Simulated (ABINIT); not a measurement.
YCl:

```xyz
4
Lattice="1.8761 1.0832 9.1750 -1.8761 1.0832 9.1750 0.0000 -2.1664 9.1750" Properties=species:S:1:pos:R:3 pbc="T T T"
Y     0.0000    0.0000   21.5568
Y     0.0000    0.0000    5.9682
Cl    0.0000    0.0000   16.8370
Cl    0.0000    0.0000   10.6880
```

Base run:

```yaml
Program: ABINIT 10.8.3 (patched build)
Functional: PBEsol
Potentials_or_basis: PseudoDojo NC SR PBEsol v0.4.1 standard
Cutoff: 980 eV
k_mesh: 8 × 8 × 8
Occupations: fermi-dirac, width 0.05 eV
Spin: no spin polarisation
```

Its results: band gap on the k mesh none (metal or under the smearing width); pressure -0.6 GPa; largest force 0.146 eV/Å.

Question: The run is repeated on the same cell with these changes: functional from PBEsol to LDA; potentials or basis from PseudoDojo NC SR PBEsol v0.4.1 standard to JTH PAW LDA v2.0; cutoff from 980 eV to 680 eV. What comes out?

Answer: Band gap on the k mesh none (metal or under the smearing width); pressure -2.5 GPa; largest force 0.223 eV/Å.

Not every run made on this cell is shown here.

Wall times with 4 atoms in the input: LDA band structure, 7.4 min; PBEsol band structure, 10 min. They ran on 4 MPI ranks of Arm Neoverse V2. Launch command: `mpirun --bind-to none -np 4 abinit run.abi > log 2>&1`. Each time covers all that its run computed. The hosts were shared with other jobs, which can slow a run.
